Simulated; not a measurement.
Density of states of CsBi2 (Fd-3m, a = 9.818 Å, b = 9.818 Å, c = 9.818 Å, α = 90.00°, β = 90.00°, γ = 90.00°), in states per eV and primitive cell, averaged over bins of 0.5 eV. Theory: DFT PBE, scalar-relativistic, plane waves, PAW.

Settings: cutoff 420 eV, Γ-centred mesh 6×6×6 on the computed 6-atom cell, Gaussian smearing of 0.10 eV; no spin polarisation.

The cell is relaxed at this level. The states (both spins) are summed by tetrahedra on a 9×9×9 mesh at the self-consistent density. Energies are bin centres; the table starts no lower than −8 eV and ends at 6 eV, or lower where the solved bands end.

It is a metal at this level.

| E − E_F (eV) | total | Bi 6p | Cs 6s | Bi 6s | Cs 5p |
| --- | --- | --- | --- | --- | --- |
| -4.30 | 0.19 | 0.18 | 0.00 | 0.01 | 0.00 |
| -3.80 | 0.74 | 0.69 | 0.00 | 0.03 | 0.00 |
| -3.30 | 1.68 | 1.54 | 0.03 | 0.07 | 0.02 |
| -2.80 | 2.77 | 2.49 | 0.13 | 0.07 | 0.03 |
| -2.30 | 4.28 | 3.91 | 0.13 | 0.07 | 0.11 |
| -1.80 | 6.03 | 5.39 | 0.20 | 0.18 | 0.13 |
| -1.30 | 3.93 | 3.57 | 0.06 | 0.13 | 0.08 |
| -0.80 | 4.36 | 3.96 | 0.04 | 0.16 | 0.07 |
| -0.30 | 2.96 | 2.63 | 0.02 | 0.14 | 0.03 |
| 0.20 | 2.89 | 2.58 | 0.01 | 0.09 | 0.02 |
| 0.70 | 3.45 | 3.03 | 0.02 | 0.13 | 0.01 |
| 1.20 | 2.11 | 1.84 | 0.02 | 0.07 | 0.00 |
| 1.70 | 2.22 | 1.93 | 0.04 | 0.06 | 0.00 |
| 2.20 | 2.65 | 2.18 | 0.13 | 0.06 | 0.00 |
| 2.70 | 4.01 | 2.12 | 0.57 | 0.04 | 0.01 |
| 3.20 | 7.58 | 3.60 | 0.86 | 0.06 | 0.02 |
| 3.70 | 8.58 | 1.69 | 1.03 | 0.09 | 0.02 |
| 4.20 | 4.58 | 0.36 | 0.29 | 0.02 | 0.01 |
| 4.70 | 4.18 | 0.28 | 0.28 | 0.01 | 0.00 |
| 5.20 | 6.61 | 0.30 | 0.24 | 0.01 | 0.01 |

The columns after the total are the main Löwdin projections on the occupied valence shells of the potentials; 1 other is left out. The rest of the total lies in those, in shells that are empty in the free atom, which aren't projected, and between the atoms.

Spin-orbit coupling is left out, which matters for the bands of heavy elements.

Whether CsBi2 exists in this form wasn't checked.

Cost: 1 run of about 1.1 core-minutes, on AMD EPYC 7B13 (Zen 3) (shared hosts).